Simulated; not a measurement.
# EuGe2

The computed numbers are results of PBE, scalar-relativistic (collinear spin) in a plane-wave PAW code at 420 eV, Γ-centred 10×10×8 mesh, 0.05 eV Gaussian smearing. The datasets are the program's generated set soft_2.

```
Eu Ge
1.0
     4.41708    0.00000    0.00000
    -2.20854    3.82530    0.00000
     0.00000    0.00000    4.21458
Eu Ge
1 2
Direct
  0.00000 0.00000 0.00000
  0.66667 0.33333 0.49964
  0.33333 0.66667 0.50036
```

The chain of runs began from a structure of the Materials Project database, expanded in volume; all values here are this work's own. Such entries can be computed or ordered models and not known phases.

Magnetic state: ferromagnetic, site spin moments Eu 6.73 μB.

The run above is the reference. The same cell was run again with other input settings; several of them aren't fit for production, so the rows show the settings' effect and aren't properties of the material.

| keys changed | outcome | ΔE (meV/atom) | P (GPa) | gap on the mesh (eV) | cell moment (μB) | largest force component (eV/Å) | SCF iterations | rough core-seconds | new warnings |
| --- | --- | --- | --- | --- | --- | --- | --- | --- | --- |
| none (reference) | converged | 0.0 | 0.0 | metal | 6.87 | 0.001 | – | – | – |
| scf.occupations.width: 0.05 → null; scf.occupations.method: "gaussian" → "tetrahedron_uncorrected"; scf.n_extra_bands: 1 | refused | – | – | – | – | – | 0 | 0.1 | – |
| scf.occupations.method: "gaussian" → "fermi_dirac"; scf.occupations.width: 0.05 → 0.005 | converged | 0.0 | -0.1 | metal | 6.87 | 0.001 | 12 | 50 | – |
| scf.initial_density.chi_scale: 0.1; basis.ecutwfc: 420 → "58.8 Ry"; hamiltonian.xc: "pbe" → "revpbe" | converged | – | 1.4 | metal | 6.87 | 0.001 | 12 | 90 | – |
| scf.n_extra_bands: 16 | converged | 0.0 | 0.0 | metal | 6.87 | 0.001 | 11 | 50 | – |
| scf.eigensolver.kind: "davidson"; scf.mixing.algorithm: "anderson"; scf.mixing.beta: 0.9 | converged | 0.0 | 0.0 | metal | 6.87 | 0.001 | 14 | 80 | – |

ΔE is the energy with the smearing extrapolated to zero. It is left out where the change alters the Hamiltonian or the spin treatment. The varied runs start from atomic densities (corrected by the program's trained start where that serves), with the default search for lower states unless a row changes it, while the reference went on from a saved state, so a magnet may end in another state whatever the setting.

- Message for «scf.occupations.width: 0.05 → null; scf.occupations.method: "gaussian" → "tetrahedron_uncorrected"; scf.n_extra_bands: 1»: inconsistent input (scf.n_extra_bands): n_bands = 24 cannot host the net starting moment |Σ_I m_I| = 7.0000 μB: with N_el = 45 the majority spin channel must hold (N_el + |M|)/2 = 26.0000 electrons at no more than one per band — at least 26 bands (24 bands cap the reachable moment at 2·n_bands − N_el = 3.0000 μB); …

Question: What happens with these changes: scf.occupations.method: "gaussian" → "cold"; scf.occupations.width: 0.05 → 0.025; hamiltonian.hubbard: {"sites": [{"species": "Eu", "l": "f", "u_eff": 2.0}], "double_counting": "fll"}; scf.lower_state_search: "light"?

Answer: outcome converged, P (GPa) 0.9, gap on the mesh (eV) metal, cell moment (μB) 6.96, largest force component (eV/Å) 0.000, SCF iterations 17, rough core-seconds 90, new warnings filled band counts differ across k points.

Question: What happens with these changes: scf.eigensolver.kind: "davidson"; basis.precision: "f64"; scf.occupations.method: "gaussian" → "methfessel_paxton"; scf.occupations.width: 0.05 → 0.025?

Answer: outcome converged, ΔE (meV/atom) 0.0, P (GPa) -0.1, gap on the mesh (eV) metal, cell moment (μB) 6.86, largest force component (eV/Å) 0.001, SCF iterations 14, rough core-seconds 60.

1 further run (cut off, refused for memory, with changed atoms or starts, or in doubt) is left out.

Of the reference: Without a U the 4f levels of Eu lie too near the Fermi level, so their share of the states there, and what hangs on it, is overstated. These numbers lack spin–orbit coupling. The run wasn't fully tested for a lower electronic state. Site moments are of spin, integrated over atomic spheres. The moments were started parallel, and the real magnetic order may be another.

Hardware for the timed runs behind this: 2 threads of Arm Neoverse V1. The machines were shared with other jobs. The program was a development build.
